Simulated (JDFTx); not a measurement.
LiO:

```
CELL_PARAMETERS angstrom
2.53812 0.00000 0.00000
0.00000 2.53812 0.00000
0.00000 0.00000 2.53812
ATOMIC_POSITIONS crystal
O 0.00000 0.00000 0.00000
Li 0.50000 0.50000 0.50000
```

The cell comes from a database or a generator and needn't be the stable form of this composition.

| Quantity | Value |
| --- | --- |
| Program | JDFTx 1.7.0 (patched build) |
| Task | single point |
| Functional | PBEsol |
| Potentials or basis | PseudoDojo-SR-PBEsol-0.4.1-standard with smoothed tails |
| Cutoff | 1143 eV |
| Density cutoff | 9143 eV |
| k mesh | 10 × 10 × 10 |
| Occupations | fermi-dirac, width 0.05 eV |
| Spin | no spin polarisation |

On this cell: pressure -8.1 GPa; largest force zero by symmetry; band gap on the k mesh none (metal or under the smearing width).

The same run follows on a disturbed copy (atoms moved at random, drawn with an rms of 0.05 Å):

```xyz
2
Lattice="2.5381 0.0000 0.0000 0.0000 2.5381 0.0000 0.0000 0.0000 2.5381" Properties=species:S:1:pos:R:3 pbc="T T T"
O    -0.0139    0.0230   -0.0007
Li    1.2201    1.2522    1.2749
```

Task: What changes?

Result: The energy (extrapolated to zero smearing) moves by +0.8 meV/atom; pressure -8.0 GPa; largest force 0.062 eV/Å; band gap on the k mesh none (metal or under the smearing width).

Forces on the atoms (eV/Å):
```
O   -0.040 -0.046  0.008
Li   0.040  0.046 -0.008
```

Stress tensor (GPa, compression positive):
```
-8.04  0.09 -0.02
 0.09 -8.06 -0.02
-0.02 -0.02 -7.99
```

Caveats: the empty levels aren't tightly converged; an odd number of electrons without spin polarisation forces a metal; a magnetic or distorted state may lie lower.

Time and hardware: of two timed runs behind this (PBEsol single point; inputs of 2 atoms), the shorter needed 17 s of wall time and the longer 2.4 min, on one thread of Intel Xeon Platinum 8488C (Sapphire Rapids). Launch command: `jdftx -c 1 -i LiO.in -o LiO.out`. The hosts were shared with other jobs.
